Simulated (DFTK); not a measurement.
The system is TaC.

```
Ta C
1.0
     0.00000    2.22300    2.22300
     2.22300    0.00000    2.22300
     2.22300    2.22300    0.00000
Ta C
1 1
Direct
  0.00000 0.00000 0.00000
  0.50000 0.50000 0.50000
```

Base run:

| Item | Value |
| --- | --- |
| Program | DFTK 0.8.2 |
| Functional | LDA |
| Potentials or basis | SG15 1.2 (PBE) |
| Cutoff | 1225 eV |
| k mesh | 10 × 10 × 10 |
| Occupations | fermi-dirac, width 0.05 eV |
| Spin | no spin polarisation |

Its results: band gap on the k mesh none (metal or under the smearing width); pressure -12.6 GPa.

Task: The run is repeated on the same cell with these changes: functional from LDA to PBE; potentials or basis from SG15 1.2 (PBE) to dojo.nc.sr.pbe.v0_4_1.standard.upf (PBE); cutoff from 1225 eV to 1116 eV; valence electrons from 31 to 17. What comes out?

Result: Band gap on the k mesh none (metal or under the smearing width); pressure 6.4 GPa.

Caveats: the potentials were made for another functional, which shifts forces and pressure (some runs).

Wall time of the runs with 2 atoms in the input: PBE single point, 86 s on one thread of AMD EPYC 9R14 (Zen 4); LDA single point, 2.5 min on one thread of AMD EPYC 7R32 (Zen 2). Launch command: `julia --threads=1 run.jl`. Each time covers all that its run computed. The hosts were shared with other jobs.
